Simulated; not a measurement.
# Ta3Sb (Pm-3n): equation of state

Aim: the bulk modulus of Ta3Sb (Pm-3n) from energies at several volumes around the relaxed one.

Program: an electronic-structure code. Level of theory: DFT r²SCAN, scalar-relativistic, plane waves, PAW. These are calculated values, not measurements.

## Step 1: The structure to begin with

It takes space group Pm-3n (No. 223, cubic). Conventional cell: a = 5.269 Å, b = 5.269 Å, c = 5.269 Å, α = 90.00°, β = 90.00°, γ = 90.00°. Ta (site symmetry -4m2) is surrounded by 2 Ta at 2.63 Å and 4 Sb at 2.95 Å. Around Sb (site symmetry m-3) lie 12 Ta at 2.95 Å.

Coordinates:

```xyz
8
Lattice="5.2688 0.0000 0.0000 0.0000 5.2688 0.0000 0.0000 0.0000 5.2688" Properties=species:S:1:pos:R:3 pbc="T T T"
Ta    1.3172    0.0000    2.6344
Ta    2.6344    3.9516    0.0000
Ta    3.9516    0.0000    2.6344
Ta    2.6344    1.3172    0.0000
Ta    0.0000    2.6344    3.9516
Ta    0.0000    2.6344    1.3172
Sb    0.0000    0.0000    0.0000
Sb    2.6344    2.6344    2.6344
```

This cell comes from an earlier session at r²SCAN: 18.283 Å³/atom at 0.00 GPa, on a 6×6×6 mesh.

Volume factors to run: 0.980, 1.020, 0.960, 1.040.

## Step 2: At 0.980 of the relaxed volume

The input, input.yaml:

```yaml
crystal:
  lattice:
    - [5.233427746, 0.0, 0.0]
    - [0.0, 5.233427746, 0.0]
    - [0.0, 0.0, 5.233427746]
  atoms:
    - { symbol: Ta, position: [0.25, 0.0, 0.5] }
    - { symbol: Ta, position: [0.5, 0.75, 0.0] }
    - { symbol: Ta, position: [0.75, 0.0, 0.5] }
    - { symbol: Ta, position: [0.5, 0.25, 0.0] }
    - { symbol: Ta, position: [0.0, 0.5, 0.75] }
    - { symbol: Ta, position: [0.0, 0.5, 0.25] }
    - { symbol: Sb, position: [0.0, 0.0, 0.0] }
    - { symbol: Sb, position: [0.5, 0.5, 0.5] }
basis:
  ecutwfc: 500
  ecutrho_ratio: 4
kpoints:
  mp_grid: { grid: [6, 6, 6] }
hamiltonian:
  xc: r2scan
scf:
  occupations: { method: gaussian, width: 0.05 }
output:
  forces: true
  stress: true
  eigenvalues: true
```

On the command line:

```console
dft run input.yaml --threads 4 --pin off --max-ram 10240MiB --backend cpu --events-out ev --progress --plain --runs-dir out
```

Output (excerpt; [...] marks lines left out):

```text
Warning: RAYON_NUM_THREADS=4 ignored (pool sized by the plan → 4); use --threads N
[...]
Pseudopotentials: kind: paw
Pseudopotential: Ta, paw, valence charge 13, recommended cutoff 500 eV (meta_gga), Ta.paw
Pseudopotential: Sb, paw, valence charge 15, recommended cutoff 500 eV (meta_gga), Sb.paw
Functional definition: r2SCAN
[...]
Crystal: 8 atoms, lattice volume = 143.337 Å³
Basis set: ecut = 500 eV, 3743 PW (Γ), exchange–correlation on 160×160×160 points (64 copies of the dense FFT grid, shifted against one another)
Bands: 65, of which v1, the nominal top of the filled ones, is band 54 counted from 1 (53 counted from 0)
Symmetry: 48 space group operations
Space group: Pm-3n (ITA 223), of the structure as read, at distance tolerance 5.2e-5 Å
k-points: 20 of 216
[...]
SCF iter   1: F=—  HF=-72665.268563 eV  |F-HF|=—  |Δ(HF+E_count)|=         —  Δρ=7.05e-3  dr2=4.38e-2  dr2_τ=1.30e-1  ethr=1.77e-3  ⟨swp⟩=6.3  Hψ=5137  notcnv=0  defer=5
[...]
SCF iter   6: F=-72665.451127 eV  HF=-72665.451127 eV  |F-HF|=2.52e-8  |Δ(HF+E_count)|=   2.03e-7  Δρ=7.46e-6  dr2=5.10e-8  dr2_τ=4.45e-9  ethr=9.26e-11  ⟨swp⟩=9.2  Hψ=6377  notcnv=0
[...]
SCF converged after 6 iterations
Free energy (F): -72665.451127 eV
[...]
E sigma→0 (E₀):  -72665.450818 eV
Entropy (-TS):   -0.000618 eV (-0.077 meV/atom)
Fermi energy:    18.989187 eV
[...]
--- Forces (eV/Å), atoms counted from 1 ---
  atom   1  Ta     0.00000000     0.00000000    -0.00000000
  atom   2  Ta     0.00000000     0.00000000     0.00000000
  atom   3  Ta     0.00000000     0.00000000     0.00000000
  atom   4  Ta    -0.00000000     0.00000000     0.00000000
  atom   5  Ta     0.00000000     0.00000000     0.00000000
  atom   6  Ta     0.00000000     0.00000000     0.00000000
  atom   7  Sb     0.00000000    -0.00000000    -0.00000000
  atom   8  Sb     0.00000000    -0.00000000     0.00000000
[...]
--- Stress (GPa, compression-positive) ---
        4.218635       0.000000       0.000000
       -0.000000       4.218635       0.000000
        0.000000       0.000000       4.218635
  P = ⅓ Tr σ = 4.2186 GPa (42.186 kbar)
--- Band table (eV; the first three rows and the last of 20) ---
[...]
```

Wall time 9.3 s (4 threads of Intel Xeon at 2.70GHz, shared host); peak memory 0.91 GiB.

In short: volume 17.917 Å³/atom, pressure 4.22 GPa, metallic.

## Step 3: Volume × 1.020

Changes to input.yaml since step 2:

```diff
@@ -2,5 +2,5 @@
   lattice:
-    - [5.233427746, 0.0, 0.0]
-    - [0.0, 5.233427746, 0.0]
-    - [0.0, 0.0, 5.233427746]
+    - [5.3036834817, 0.0, 0.0]
+    - [0.0, 5.3036834817, 0.0]
+    - [0.0, 0.0, 5.3036834817]
   atoms:
```

On the command line:

```console
dft run input.yaml --threads 4 --pin off --max-ram 10240MiB --backend cpu --events-out ev --progress --plain --runs-dir out
```

Output (excerpt; [...] marks lines left out):

```text
Warning: RAYON_NUM_THREADS=4 ignored (pool sized by the plan → 4); use --threads N
[...]
[... 4 set-up lines as earlier in the session ...]
[...]
Crystal: 8 atoms, lattice volume = 149.188 Å³
Basis set: ecut = 500 eV, 3791 PW (Γ), exchange–correlation on 160×160×160 points (64 copies of the dense FFT grid, shifted against one another)
Bands: 65, of which v1, the nominal top of the filled ones, is band 54 counted from 1 (53 counted from 0)
[... 1 set-up line as earlier in the session ...]
Space group: Pm-3n (ITA 223), of the structure as read, at distance tolerance 5.3e-5 Å
k-points: 20 of 216
[...]
SCF converged after 6 iterations
Free energy (F): -72665.453792 eV
[...]
E sigma→0 (E₀):  -72665.453482 eV
Entropy (-TS):   -0.000620 eV (-0.077 meV/atom)
Fermi energy:    18.186594 eV
[...]
--- Forces (eV/Å), atoms counted from 1 ---
  atom   1  Ta     0.00000000    -0.00000000     0.00000000
  atom   2  Ta     0.00000000    -0.00000000    -0.00000000
  atom   3  Ta     0.00000000     0.00000000     0.00000000
  atom   4  Ta    -0.00000000     0.00000000     0.00000000
  atom   5  Ta     0.00000000     0.00000000     0.00000000
  atom   6  Ta     0.00000000     0.00000000     0.00000000
  atom   7  Sb    -0.00000000    -0.00000000     0.00000000
  atom   8  Sb     0.00000000     0.00000000     0.00000000
[...]
--- Stress (GPa, compression-positive) ---
       -3.796054      -0.000000       0.000000
        0.000000      -3.796054       0.000000
        0.000000       0.000000      -3.796054
  P = ⅓ Tr σ = -3.7961 GPa (-37.961 kbar)
--- Band table (eV; the first three rows and the last of 20) ---
[...]
```

Run time: 9.3 s. Hardware: 4 threads of Intel Xeon at 2.70GHz, shared host; peak memory 0.93 GiB.

In short: volume 18.648 Å³/atom, pressure -3.80 GPa, metallic.

## Step 4: Scaling the volume by 0.960

Changes to input.yaml since step 3:

```diff
@@ -2,5 +2,5 @@
   lattice:
-    - [5.3036834817, 0.0, 0.0]
-    - [0.0, 5.3036834817, 0.0]
-    - [0.0, 0.0, 5.3036834817]
+    - [5.1975812255, 0.0, 0.0]
+    - [0.0, 5.1975812255, 0.0]
+    - [0.0, 0.0, 5.1975812255]
   atoms:
```

On the command line:

```console
dft run input.yaml --threads 4 --pin off --max-ram 10240MiB --backend cpu --events-out ev --progress --plain --runs-dir out
```

Output (excerpt; [...] marks lines left out):

```text
Warning: RAYON_NUM_THREADS=4 ignored (pool sized by the plan → 4); use --threads N
[...]
[... 4 set-up lines as earlier in the session ...]
[...]
Crystal: 8 atoms, lattice volume = 140.412 Å³
Basis set: ecut = 500 eV, 3575 PW (Γ), exchange–correlation on 160×160×160 points (64 copies of the dense FFT grid, shifted against one another)
Bands: 65, of which v1, the nominal top of the filled ones, is band 54 counted from 1 (53 counted from 0)
[... 2 set-up lines as earlier in the session ...]
k-points: 20 of 216
[...]
SCF converged after 6 iterations
Free energy (F): -72665.332098 eV
[...]
E sigma→0 (E₀):  -72665.331787 eV
Entropy (-TS):   -0.000622 eV (-0.078 meV/atom)
Fermi energy:    19.413308 eV
[...]
--- Forces (eV/Å), atoms counted from 1 ---
  atom   1  Ta    -0.00000000    -0.00000000     0.00000000
  atom   2  Ta     0.00000000     0.00000000     0.00000000
  atom   3  Ta     0.00000000     0.00000000     0.00000000
  atom   4  Ta    -0.00000000    -0.00000000     0.00000000
  atom   5  Ta    -0.00000000     0.00000000     0.00000000
  atom   6  Ta    -0.00000000     0.00000000    -0.00000000
  atom   7  Sb     0.00000000    -0.00000000     0.00000000
  atom   8  Sb     0.00000000     0.00000000     0.00000000
[...]
--- Stress (GPa, compression-positive) ---
        8.900384      -0.000000       0.000000
       -0.000000       8.900384      -0.000000
        0.000000      -0.000000       8.900384
  P = ⅓ Tr σ = 8.9004 GPa (89.004 kbar)
--- Band table (eV; the first three rows and the last of 20) ---
[...]
```

It took 9.4 s on 4 threads of Intel Xeon at 2.70GHz, shared host; peak memory 0.91 GiB.

In short: volume 17.551 Å³/atom, pressure 8.90 GPa, no gap.

## Step 5: At 1.040 of the relaxed volume

Changes to input.yaml since step 4:

```diff
@@ -2,5 +2,5 @@
   lattice:
-    - [5.1975812255, 0.0, 0.0]
-    - [0.0, 5.1975812255, 0.0]
-    - [0.0, 0.0, 5.1975812255]
+    - [5.3381239498, 0.0, 0.0]
+    - [0.0, 5.3381239498, 0.0]
+    - [0.0, 0.0, 5.3381239498]
   atoms:
```

On the command line:

```console
dft run input.yaml --threads 4 --pin off --max-ram 10240MiB --backend cpu --events-out ev --progress --plain --runs-dir out
```

Output (excerpt; [...] marks lines left out):

```text
Warning: RAYON_NUM_THREADS=4 ignored (pool sized by the plan → 4); use --threads N
[...]
[... 4 set-up lines as earlier in the session ...]
[...]
Crystal: 8 atoms, lattice volume = 152.113 Å³
Basis set: ecut = 500 eV, 3887 PW (Γ), exchange–correlation on 160×160×160 points (64 copies of the dense FFT grid, shifted against one another)
Bands: 65, of which v1, the nominal top of the filled ones, is band 54 counted from 1 (53 counted from 0)
[... 2 set-up lines as earlier in the session ...]
k-points: 20 of 216
[...]
SCF converged after 6 iterations
Free energy (F): -72665.352721 eV
[...]
E sigma→0 (E₀):  -72665.352408 eV
Entropy (-TS):   -0.000627 eV (-0.078 meV/atom)
Fermi energy:    17.806225 eV
[...]
--- Forces (eV/Å), atoms counted from 1 ---
  atom   1  Ta     0.00000000    -0.00000000     0.00000000
  atom   2  Ta     0.00000000    -0.00000000    -0.00000000
  atom   3  Ta    -0.00000000     0.00000000     0.00000000
  atom   4  Ta    -0.00000000     0.00000000     0.00000000
  atom   5  Ta    -0.00000000     0.00000000     0.00000000
  atom   6  Ta     0.00000000    -0.00000000     0.00000000
  atom   7  Sb     0.00000000    -0.00000000     0.00000000
  atom   8  Sb     0.00000000    -0.00000000     0.00000000
[...]
--- Stress (GPa, compression-positive) ---
       -7.216195       0.000000       0.000000
        0.000000      -7.216195       0.000000
        0.000000       0.000000      -7.216195
  P = ⅓ Tr σ = -7.2162 GPa (-72.162 kbar)
--- Band table (eV; the first three rows and the last of 20) ---
[...]
```

It took 9.9 s on 4 threads of Intel Xeon at 2.70GHz, shared host; peak memory 0.94 GiB.

Result: volume 19.014 Å³/atom, pressure -7.22 GPa, a metal on this mesh.

## Step 6: The fit

Energies have the smearing extrapolated to zero and count from the lowest point.

```
volume (Å³/atom)  energy (meV/atom)  pressure (GPa)  gap (eV)
          17.551              19.62            8.90     metal
          17.917               4.74            4.22     metal
          18.283               0.00            0.00     metal
          18.648               4.40           -3.80     metal
          19.014              17.04           -7.22     metal
```

volume (Å³/atom), energy (meV/atom) and a bar:
```
    17.55       19.6 ##############################
    17.92        4.7 #######
    18.28        0.0 
    18.65        4.4 #######
    19.01       17.0 ##########################
```

## Step 7: What came out

| quantity | value |
| --- | --- |
| V0 | 18.283 Å³/atom |
| B0 | 200 GPa |
| B0′ | 4.2 |
| scatter of the fit | 0.001 meV/atom |

**Reading.** A third-order Birch–Murnaghan fit puts the minimum at 18.28 Å³/atom with a bulk modulus of 200 GPa. One per cent of compression takes about 2.0 GPa. These are values at 0 K without zero-point motion. Spin–orbit coupling is left out, though the cell holds Ta; in elements this heavy it can shift levels and gaps by tenths of an eV.
